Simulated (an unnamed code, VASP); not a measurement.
**One calculation of CsBr, two programs**

INCAR

```
SYSTEM = CsBr
PREC = Accurate
ENCUT = 520
EDIFF = 1E-6
ISMEAR = 0
SIGMA = 0.05
LREAL = .False.
LASPH = .True.
NELM = 100
ALGO = Fast
ISIF = 2
LWAVE = .False.
LCHARG = .True.
GGA = CA
LELF = .True.
LVHAR = .True.
NBANDS = 15
```

The input KPOINTS:

```
regular mesh
0
Gamma
  6 6 6
  0 0 0
```

File POSCAR:

```
CsBr
1.0
    4.2860000000      0.0000000000      0.0000000000
    0.0000000000      4.2860000000      0.0000000000
    0.0000000000      0.0000000000      4.2860000000
Cs Br
1 1
Direct
    0.0000000000      0.1020765282      0.0000000000
    0.5000000000      0.5000000000      0.5000000000
```

Input for the unnamed code:

```yaml
crystal:
  lattice:
    - [4.286, 0.0, 0.0]
    - [0.0, 4.286, 0.0]
    - [0.0, 0.0, 4.286]
  atoms:
    - { symbol: Cs, position: [0.0, 0.1020765282, 0.0] }
    - { symbol: Br, position: [0.5, 0.5, 0.5] }
basis:
  ecutwfc: 420
kpoints:
  mp_grid: { grid: [6, 6, 6] }
hamiltonian:
  xc: lda
scf:
  occupations: { method: gaussian, width: 0.05 }
output:
  forces: true
  stress: true
  eigenvalues: true
```

Change from the starting cell: all Cs atoms moved +0.438 Å, as atom 1 along Cartesian [0 1 0].

Alike in both runs: task single point; functional LDA; k mesh 6 × 6 × 6; occupations gaussian, width 0.05 eV; no spin polarisation.

|  | VASP | unnamed code |
| --- | --- | --- |
| version | VASP 6.6.1 | unnamed code |
| potentials or method | VASP PAW LDA potentials, release 64 (Cs_sv, Br) | scalar-relativistic, plane waves, PAW |
| plane-wave cutoff (eV) | 520 | 420 |
| valence electrons in the cell | 16 | 16 |

The unnamed code gave:

```
gap on the k mesh at the Fermi level (eV)       : 4.15
least direct gap on the mesh (eV)               : 4.15
pressure (GPa)                                  : -0.8
largest component of the traceless stress (GPa) : 0.21
rms of the force components (eV/Å)              : 0.171
```

Question: Estimate VASP's values.

Answer: gap on the k mesh at the Fermi level (eV): 4.16; least direct gap on the mesh (eV): 4.16; pressure (GPa): -0.7; largest component of the traceless stress (GPa): 0.23; rms of the force components (eV/Å): 0.178.

Atom by atom the forces differ by 0.006 eV/Å (rms over components).

Caveats: spin-orbit coupling is left out, which moves the levels of the heavy elements.
